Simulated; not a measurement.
# TiOs: LDA, GGA and meta-GGA on one cell

How much do pressure and electronic structure of TiOs hang on the functional? The cell is held and solved under LDA, PBEsol, r²SCAN. Some runs scale the volume too.

Program: an electronic-structure code. Level of theory: DFT, scalar-relativistic, functionals as named in each step. These are calculated values, not measurements.

## Step 1: The system as given

The structure is cubic, space group Pm-3m (No. 221). Conventional cell: a = 3.080 Å, b = 3.080 Å, c = 3.080 Å, α = 90.00°, β = 90.00°, γ = 90.00°. Ti (site symmetry m-3m) has 8 Os at 2.67 Å as nearest neighbours. Os (site symmetry m-3m) is surrounded by 8 Ti at 2.67 Å.

Coordinates:

```
Ti Os
1.0
     3.08000    0.00000    0.00000
     0.00000    3.08000    0.00000
     0.00000    0.00000    3.08000
Ti Os
1 1
Direct
  0.50000 0.50000 0.50000
  0.00000 0.00000 0.00000
```

Atoms are numbered in the order of the input: Ti1, Os2.

## Step 2: LDA, LAPW

input.yaml reads:

```yaml
crystal:
  lattice:
    - [3.08, 0.0, 0.0]
    - [0.0, 3.08, 0.0]
    - [0.0, 0.0, 3.08]
  atoms:
    - { symbol: Ti, position: [0.5, 0.5, 0.5] }
    - { symbol: Os, position: [0.0, 0.0, 0.0] }
kpoints:
  mp_grid: { grid: [11, 11, 11] }
  band_path:
    path:
      - [0.0, 0.0, 0.0]
      - [0.0, 0.5, 0.0]
      - [0.5, 0.5, 0.0]
      - [0.0, 0.0, 0.0]
      - [0.5, 0.5, 0.5]
      - [0.0, 0.5, 0.0]
      - [0.5, 0.5, 0.5]
      - [0.5, 0.5, 0.0]
    npoints: 5
scf:
  occupations: { method: fermi_dirac, width: 0.05 }
hamiltonian:
  xc: lda
  pseudopotentials: { kind: all_electron, lapw: { basis_error: 0.00025 } }
output:
  forces: true
  stress: true
  eigenvalues: true
```

Log, shortened:

```text
LAPW: plane waves up to 9.123 Å⁻¹, error target 2.5e-4 eV per atom; small_component_spin mean_spin; Ti in spheres of 1.289 Å, 18 of its electrons in bands, Dirac shells []; Os in spheres of 1.378 Å, 46 of its electrons in bands, Dirac shells []
[...]
Pseudopotentials: kind: all_electron
Pseudopotential: Ti, LAPW, valence charge 18, Koelling and Harmon's equation, gaussian nucleus
Pseudopotential: Os, LAPW, valence charge 46, Koelling and Harmon's equation, gaussian nucleus
Functional definition: SPW92
[...]
Crystal: 2 atoms, lattice volume = 29.218 Å³
Basis set: ecut = 317.12247150733475 eV, 389 PW (Γ), exchange–correlation at level 2
Bands: 39, of which v1, the nominal top of the filled ones, is band 32 counted from 1 (31 counted from 0)
Symmetry: 48 space group operations
Space group: Pm-3m (ITA 221), of the structure as read, at distance tolerance 3.1e-5 Å
k-points: 56 of 1331
[...]
SCF iter   1: F=—  HF=-492346.018687 eV  |F-HF|=—  |Δ(HF+E_count)|=         —  Δρ=3.64e-2  dr2=3.66e-1  ethr=5.72e-4  ⟨swp⟩=2.5  Hψ=13197  notcnv=0
[...]
the basis was enlarged: its passes take 1.9 MiB over the memory plan, 1 of 1 planned eigensolver slots
[...]
SCF iter  10: F=-492345.512219 eV  HF=-492345.512219 eV  |F-HF|=8.44e-9  |Δ(HF+E_count)|=   2.96e-7  Δρ=5.65e-6  dr2=1.03e-8  ethr=2.49e-9  ⟨swp⟩=2.0  Hψ=6448  notcnv=0
[...]
NSCF: frozen V_eff on 36 k-points
SCF converged after 10 iterations
Free energy (F): -492345.512219 eV
[...]
E sigma→0 (E₀):  -492345.510159 eV
Entropy (-TS):   -0.004120 eV (-2.060 meV/atom)
Fermi energy:    23.475817 eV
[...]
--- Forces (eV/Å), atoms counted from 1 ---
  atom   1  Ti    -0.00000000    -0.00000000    -0.00000000
  atom   2  Os    -0.00000000     0.00000000    -0.00000000
[...]
--- Stress (GPa, compression-positive) ---
      -10.229424       0.000000       0.000000
        0.000000     -10.229424       0.000000
        0.000000       0.000000     -10.229424
  P = ⅓ Tr σ = -10.2294 GPa (-102.294 kbar)
--- Band table (eV; the first three rows and the last of 56) ---
[...]
```

Run time: 25 s. Hardware: 1 thread, shared host.

Result: pressure -10.23 GPa; no gap.

## Step 3: LDA, PAW

Changes to input.yaml since step 2:

```diff
@@ -25,3 +25,3 @@
   xc: lda
-  pseudopotentials: { kind: all_electron, lapw: { basis_error: 0.00025 } }
+  pseudopotentials: { kind: paw }
 output:
@@ -30 +30,2 @@
   eigenvalues: true
+  efg: { contact_densities: true }
```

Log, shortened:

```text
Os: output.efg is read without spin–orbit coupling, which moves field gradients at and beside such atoms by some per cent and up to a factor of two; PAW files take it under magnetization.noncollinear and magnetization.spin_orbit
[...]
Pseudopotentials: kind: paw
Pseudopotential: Ti, paw, valence charge 12, recommended cutoff 420 eV (normal)
Pseudopotential: Os, paw, valence charge 16, recommended cutoff 420 eV (normal)
[... 1 set-up line as earlier in the session ...]
[...]
Crystal: 2 atoms, lattice volume = 29.218 Å³
Basis set: ecut = 420 eV, 587 PW (Γ)
Bands: 18, of which v1, the nominal top of the filled ones, is band 14 counted from 1 (13 counted from 0)
[... 2 set-up lines as earlier in the session ...]
k-points: 56 of 1331
[...]
  atom   1  Ti     0.00000000    -0.00000000    -0.00000000
  atom   2  Os    -0.00000000     0.00000000     0.00000000
[...]
--- Stress (GPa, compression-positive) ---
      -10.258350      -0.000000       0.000000
       -0.000000     -10.258350       0.000000
        0.000000       0.000000     -10.258350
  P = ⅓ Tr σ = -10.2583 GPa (-102.583 kbar)
--- PAW observables at the nuclei: V_zz in 10²¹ V/m², potentials from the cell's mean, atoms counted from 1 ---
  atom   1  Ti V_zz =    +0.000000   η = 0.0000   by run symmetry: forbidden
            electrostatic potential = -2541.067989 V   contact ρ = 56425.422013 e/Å³
  atom   2  Os V_zz =    -0.000000   η = 0.0000   by run symmetry: forbidden
            electrostatic potential = -15461.735735 V   contact ρ = 10272542.148633 e/Å³
--- Band table (eV; the first three rows and the last of 56) ---
  k-point 0: bands = ["-65.9605", "-36.3787", "-25.2866", "-25.2866", "-25.2866", "-12.8328", "-12.8328", "-12.8328", "11.5161", "14.7141", "14.7141", "18.6658", "18.6658", "18.6658", "21.8183", "21.8183", "23.6824", "23.6824"]
[...]
```

It took 3.4 s on 1 thread, shared host.

Result: pressure -10.26 GPa; no gap.

## Step 4: PBEsol, LAPW

Changes to input.yaml since step 3:

```diff
@@ -24,4 +24,4 @@
 hamiltonian:
-  xc: lda
-  pseudopotentials: { kind: paw }
+  xc: pbesol
+  pseudopotentials: { kind: all_electron, lapw: { basis_error: 0.00025 } }
 output:
@@ -30,2 +30 @@
   eigenvalues: true
-  efg: { contact_densities: true }
```

Log, shortened:

```text
LAPW: plane waves up to 9.137 Å⁻¹, error target 2.5e-4 eV per atom; small_component_spin mean_spin; Ti in spheres of 1.291 Å, 18 of its electrons in bands, Dirac shells []; Os in spheres of 1.376 Å, 46 of its electrons in bands, Dirac shells []
[...]
[... 3 set-up lines as earlier in the session ...]
Functional definition: PBEsol
[...]
Crystal: 2 atoms, lattice volume = 29.218 Å³
Basis set: ecut = 318.10265103551353 eV, 389 PW (Γ), exchange–correlation at level 2
Bands: 39, of which v1, the nominal top of the filled ones, is band 32 counted from 1 (31 counted from 0)
[... 2 set-up lines as earlier in the session ...]
k-points: 56 of 1331
[...]
the basis was enlarged: its passes take 2.0 MiB over the memory plan, 1 of 1 planned eigensolver slots
[...]
SCF iter  10: F=-492501.421024 eV  HF=-492501.421024 eV  |F-HF|=5.30e-9  |Δ(HF+E_count)|=   2.23e-7  Δρ=4.90e-6  dr2=7.88e-9  ethr=1.90e-9  ⟨swp⟩=2.0  Hψ=6448  notcnv=0
[...]
NSCF: frozen V_eff on 36 k-points
SCF converged after 10 iterations
Free energy (F): -492501.421024 eV
[...]
E sigma→0 (E₀):  -492501.418929 eV
Entropy (-TS):   -0.004191 eV (-2.095 meV/atom)
Fermi energy:    23.656001 eV
[...]
--- Forces (eV/Å), atoms counted from 1 ---
  atom   1  Ti    -0.00000000     0.00000000     0.00000000
  atom   2  Os    -0.00000000     0.00000000     0.00000000
[...]
--- Stress (GPa, compression-positive) ---
       -4.643961      -0.000000       0.000000
       -0.000000      -4.643961       0.000000
        0.000000       0.000000      -4.643961
  P = ⅓ Tr σ = -4.6440 GPa (-46.440 kbar)
--- Band table (eV; the first three rows and the last of 56) ---
[...]
```

Wall time 24 s (1 thread, shared host).

Result: pressure -4.64 GPa; no gap.

## Step 5: PBEsol, PAW

Changes to input.yaml since step 4:

```diff
@@ -25,3 +25,3 @@
   xc: pbesol
-  pseudopotentials: { kind: all_electron, lapw: { basis_error: 0.00025 } }
+  pseudopotentials: { kind: paw }
 output:
@@ -30 +30,2 @@
   eigenvalues: true
+  efg: { contact_densities: true }
```

Log, shortened:

```text
Os: output.efg is read without spin–orbit coupling, which moves field gradients at and beside such atoms by some per cent and up to a factor of two; PAW files take it under magnetization.noncollinear and magnetization.spin_orbit
[...]
[... 4 set-up lines as earlier in the session ...]
[...]
Crystal: 2 atoms, lattice volume = 29.218 Å³
Basis set: ecut = 420 eV, 587 PW (Γ), exchange–correlation on 48×48×48 points (8 copies of the dense FFT grid, shifted against one another)
Bands: 18, of which v1, the nominal top of the filled ones, is band 14 counted from 1 (13 counted from 0)
[... 2 set-up lines as earlier in the session ...]
k-points: 56 of 1331
[...]
  atom   1  Ti     0.00000000    -0.00000000     0.00000000
  atom   2  Os    -0.00000000    -0.00000000    -0.00000000
[...]
--- Stress (GPa, compression-positive) ---
       -4.631941      -0.000000       0.000000
       -0.000000      -4.631941       0.000000
        0.000000       0.000000      -4.631941
  P = ⅓ Tr σ = -4.6319 GPa (-46.319 kbar)
--- PAW observables at the nuclei: V_zz in 10²¹ V/m², potentials from the cell's mean, atoms counted from 1 ---
  atom   1  Ti V_zz =    +0.000000   η = 0.0000   by run symmetry: forbidden
            electrostatic potential = -2541.032482 V   contact ρ = 56644.874685 e/Å³
  atom   2  Os V_zz =    +0.000000   η = 0.0000   by run symmetry: forbidden
            electrostatic potential = -15461.568107 V   contact ρ = 10298629.443827 e/Å³
--- Band table (eV; the first three rows and the last of 56) ---
  k-point 0: bands = ["-65.7311", "-36.5157", "-25.0935", "-25.0935", "-25.0935", "-12.7678", "-12.7678", "-12.7678", "11.6491", "14.8958", "14.8958", "18.8652", "18.8652", "18.8652", "22.0496", "22.0496", "23.8982", "23.8982"]
[...]
```

Wall time 3.7 s (1 thread, shared host).

Read from it: pressure -4.63 GPa; no gap.

## Step 6: r²SCAN, LAPW

Changes to input.yaml since step 5:

```diff
@@ -24,4 +24,4 @@
 hamiltonian:
-  xc: pbesol
-  pseudopotentials: { kind: paw }
+  xc: r2scan
+  pseudopotentials: { kind: all_electron, lapw: { basis_error: 0.00025 } }
 output:
@@ -30,2 +30 @@
   eigenvalues: true
-  efg: { contact_densities: true }
```

Log, shortened:

```text
LAPW: plane waves up to 9.144 Å⁻¹, error target 2.5e-4 eV per atom; small_component_spin mean_spin; Ti in spheres of 1.292 Å, 18 of its electrons in bands, Dirac shells []; Os in spheres of 1.376 Å, 46 of its electrons in bands, Dirac shells []
[...]
[... 3 set-up lines as earlier in the session ...]
Functional definition: r2SCAN
[...]
Crystal: 2 atoms, lattice volume = 29.218 Å³
Basis set: ecut = 318.53555747306825 eV, 389 PW (Γ), exchange–correlation at level 3
Bands: 39, of which v1, the nominal top of the filled ones, is band 32 counted from 1 (31 counted from 0)
[... 2 set-up lines as earlier in the session ...]
k-points: 56 of 1331
[...]
the basis was enlarged: its passes take 8.0 MiB over the memory plan, 1 of 1 planned eigensolver slots
[...]
SCF iter   9: F=-492719.225034 eV  HF=-492719.225034 eV  |F-HF|=2.35e-8  |Δ(HF+E_count)|=   7.57e-7  Δρ=1.10e-5  dr2=2.09e-8  dr2_τ=1.91e-8  ethr=3.25e-11  ⟨swp⟩=2.5  Hψ=10909  notcnv=0
[...]
NSCF: frozen V_eff on 36 k-points
SCF converged after 9 iterations
Free energy (F): -492719.225034 eV
[...]
E sigma→0 (E₀):  -492719.223135 eV
Entropy (-TS):   -0.003798 eV (-1.899 meV/atom)
Fermi energy:    23.746894 eV
[...]
--- Forces (eV/Å), atoms counted from 1 ---
  atom   1  Ti    -0.00000000     0.00000000     0.00000000
  atom   2  Os    -0.00000000    -0.00000000    -0.00000000
[...]
--- Stress (GPa, compression-positive) ---
        0.141003       0.000000       0.000000
        0.000000       0.141003       0.000000
        0.000000       0.000000       0.141003
  P = ⅓ Tr σ = 0.1410 GPa (1.410 kbar)
--- Band table (eV; the first three rows and the last of 56) ---
[...]
```

Run time: 28 s. Hardware: 1 thread, shared host.

This run gives: pressure 0.14 GPa; no gap.

## Step 7: r²SCAN, PAW

Changes to input.yaml since step 6:

```diff
@@ -25,3 +25,3 @@
   xc: r2scan
-  pseudopotentials: { kind: all_electron, lapw: { basis_error: 0.00025 } }
+  pseudopotentials: { kind: paw }
 output:
@@ -30 +30,2 @@
   eigenvalues: true
+  efg: { contact_densities: true }
```

Log, shortened:

```text
Os: output.efg is read without spin–orbit coupling, which moves field gradients at and beside such atoms by some per cent and up to a factor of two; PAW files take it under magnetization.noncollinear and magnetization.spin_orbit
[...]
[... 1 set-up line as earlier in the session ...]
Pseudopotential: Ti, paw, valence charge 12, recommended cutoff 500 eV (meta_gga)
Pseudopotential: Os, paw, valence charge 16, recommended cutoff 500 eV (meta_gga)
[... 1 set-up line as earlier in the session ...]
[...]
Crystal: 2 atoms, lattice volume = 29.218 Å³
Basis set: ecut = 500 eV, 739 PW (Γ), exchange–correlation on 96×96×96 points (64 copies of the dense FFT grid, shifted against one another)
Bands: 18, of which v1, the nominal top of the filled ones, is band 14 counted from 1 (13 counted from 0)
[... 2 set-up lines as earlier in the session ...]
k-points: 56 of 1331
[...]
  atom   1  Ti     0.00000000     0.00000000     0.00000000
  atom   2  Os     0.00000000    -0.00000000    -0.00000000
[...]
--- Stress (GPa, compression-positive) ---
        0.135478      -0.000000       0.000000
       -0.000000       0.135478       0.000000
        0.000000       0.000000       0.135478
  P = ⅓ Tr σ = 0.1355 GPa (1.355 kbar)
--- PAW observables at the nuclei: V_zz in 10²¹ V/m², potentials from the cell's mean, atoms counted from 1 ---
  atom   1  Ti V_zz =    -0.000000   η = 0.0000   by run symmetry: forbidden
            electrostatic potential = -2540.372887 V   contact ρ = 56728.442636 e/Å³
  atom   2  Os V_zz =    +0.000000   η = 0.0000   by run symmetry: forbidden
            electrostatic potential = -15461.747241 V   contact ρ = 10306953.646415 e/Å³
--- Band table (eV; the first three rows and the last of 56) ---
  k-point 0: bands = ["-67.6386", "-39.1525", "-26.3966", "-26.3966", "-26.3966", "-14.2266", "-14.2266", "-14.2266", "11.2491", "14.8072", "14.8072", "18.8269", "18.8269", "18.8269", "22.3550", "22.3550", "24.0567", "24.0567"]
[...]
```

Run time: 6 s. Hardware: 1 thread, shared host.

Read from it: pressure 0.14 GPa; no gap.

## Step 8: r²SCAN, LAPW, volume × 0.96

input.yaml reads:

```yaml
crystal:
  lattice:
    - [3.0383732756, 0.0, 0.0]
    - [0.0, 3.0383732756, 0.0]
    - [0.0, 0.0, 3.0383732756]
  atoms:
    - { symbol: Ti, position: [0.5, 0.5, 0.5] }
    - { symbol: Os, position: [0.0, 0.0, 0.0] }
kpoints:
  mp_grid: { grid: [11, 11, 11] }
scf:
  occupations: { method: fermi_dirac, width: 0.05 }
hamiltonian:
  xc: r2scan
  pseudopotentials: { kind: all_electron, lapw: { basis_error: 0.00025 } }
output:
  forces: true
  stress: true
  eigenvalues: true
```

Log, shortened:

```text
LAPW: plane waves up to 9.284 Å⁻¹, error target 2.5e-4 eV per atom; small_component_spin mean_spin; Ti in spheres of 1.272 Å, 18 of its electrons in bands, Dirac shells []; Os in spheres of 1.359 Å, 46 of its electrons in bands, Dirac shells []
[...]
[... 4 set-up lines as earlier in the session ...]
[...]
Crystal: 2 atoms, lattice volume = 28.049 Å³
Basis set: ecut = 328.42776732639743 eV, 389 PW (Γ), exchange–correlation at level 3
Bands: 39, of which v1, the nominal top of the filled ones, is band 32 counted from 1 (31 counted from 0)
[... 1 set-up line as earlier in the session ...]
Space group: Pm-3m (ITA 221), of the structure as read, at distance tolerance 3.0e-5 Å
k-points: 56 of 1331
[...]
the basis was enlarged: its passes take 8.0 MiB over the memory plan, 1 of 1 planned eigensolver slots
[...]
SCF iter   9: F=-492719.183066 eV  HF=-492719.183066 eV  |F-HF|=4.71e-9  |Δ(HF+E_count)|=   7.48e-7  Δρ=1.47e-5  dr2=5.89e-8  dr2_τ=3.46e-8  ethr=9.31e-9  ⟨swp⟩=2.2  Hψ=6460  notcnv=0
[...]
SCF converged after 9 iterations
Free energy (F): -492719.183066 eV
[...]
E sigma→0 (E₀):  -492719.181194 eV
Entropy (-TS):   -0.003743 eV (-1.872 meV/atom)
Fermi energy:    24.888643 eV
[...]
--- Forces (eV/Å), atoms counted from 1 ---
  atom   1  Ti    -0.00000000     0.00000000     0.00000000
  atom   2  Os    -0.00000000     0.00000000    -0.00000000
[...]
--- Stress (GPa, compression-positive) ---
       11.774652       0.000000       0.000000
        0.000000      11.774652       0.000000
        0.000000       0.000000      11.774652
  P = ⅓ Tr σ = 11.7747 GPa (117.747 kbar)
--- Band table (eV; the first three rows and the last of 56) ---
[...]
```

Run time: 24 s. Hardware: 1 thread, shared host.

Result: pressure 11.77 GPa; no gap.

## Step 9: r²SCAN, PAW, volume × 0.96

Changes to input.yaml since step 8:

```diff
@@ -14,3 +14,3 @@
   xc: r2scan
-  pseudopotentials: { kind: all_electron, lapw: { basis_error: 0.00025 } }
+  pseudopotentials: { kind: paw }
 output:
@@ -19 +19,2 @@
   eigenvalues: true
+  efg: { contact_densities: true }
```

Log, shortened:

```text
Os: output.efg is read without spin–orbit coupling, which moves field gradients at and beside such atoms by some per cent and up to a factor of two; PAW files take it under magnetization.noncollinear and magnetization.spin_orbit
[...]
[... 4 set-up lines as earlier in the session ...]
[...]
Crystal: 2 atoms, lattice volume = 28.049 Å³
Basis set: ecut = 500 eV, 739 PW (Γ), exchange–correlation on 96×96×96 points (64 copies of the dense FFT grid, shifted against one another)
Bands: 18, of which v1, the nominal top of the filled ones, is band 14 counted from 1 (13 counted from 0)
[... 2 set-up lines as earlier in the session ...]
k-points: 56 of 1331
[...]
  atom   1  Ti     0.00000000    -0.00000000    -0.00000000
  atom   2  Os    -0.00000000     0.00000000    -0.00000000
[...]
--- Stress (GPa, compression-positive) ---
       11.784521       0.000000       0.000000
        0.000000      11.784521       0.000000
        0.000000       0.000000      11.784521
  P = ⅓ Tr σ = 11.7845 GPa (117.845 kbar)
--- PAW observables at the nuclei: V_zz in 10²¹ V/m², potentials from the cell's mean, atoms counted from 1 ---
  atom   1  Ti V_zz =    +0.000000   η = 0.0000   by run symmetry: forbidden
            electrostatic potential = -2541.719770 V   contact ρ = 56728.991794 e/Å³
  atom   2  Os V_zz =    +0.000000   η = 0.0000   by run symmetry: forbidden
            electrostatic potential = -15462.949443 V   contact ρ = 10306971.249096 e/Å³
--- Band table (eV; the first three rows and the last of 56) ---
  k-point 0: bands = ["-66.6689", "-38.0575", "-25.4382", "-25.4382", "-25.4382", "-13.1301", "-13.1301", "-13.1301", "12.0425", "15.4732", "15.4732", "19.7509", "19.7509", "19.7509", "23.4364", "23.4364", "25.2722", "25.2722"]
[...]
```

It took 5.5 s on 1 thread, shared host.

This run gives: pressure 11.78 GPa; no gap.

## Step 10: Comparison

| run | pressure (GPa) | SCF cycles, all passes |
| --- | --- | --- |
| LDA, LAPW | -10.23 | 10 |
| LDA, PAW | -10.26 | 6 |
| PBEsol, LAPW | -4.64 | 10 |
| PBEsol, PAW | -4.63 | 6 |
| r²SCAN, LAPW | 0.14 | 9 |
| r²SCAN, PAW | 0.14 | 7 |
| r²SCAN, LAPW, volume × 0.96 | 11.77 | 9 |
| r²SCAN, PAW, volume × 0.96 | 11.78 | 9 |

## Step 11: Summary of results

```
                             quantity       value
                 pressure, LDA (LAPW)  -10.23 GPa
              pressure, PBEsol (LAPW)   -4.64 GPa
              pressure, r²SCAN (LAPW)    0.14 GPa
pressure, r²SCAN, LAPW, volume × 0.96   11.77 GPa
```

What this shows: LAPW pressures run LDA (-10.2 GPa) < PBEsol (-4.6 GPa) < r²SCAN (0.1 GPa); a lower pressure means a smaller equilibrium volume. A straight line through the two r²SCAN volumes puts zero pressure near 14.62 Å³/atom. Over the pairs set side by side here (LDA, PBEsol, r²SCAN, r²SCAN), PAW stays within 0.03 GPa of LAPW. Spin-orbit coupling is left out, though the cell holds Os; in elements this heavy it can shift bands and gaps by tenths of an eV.
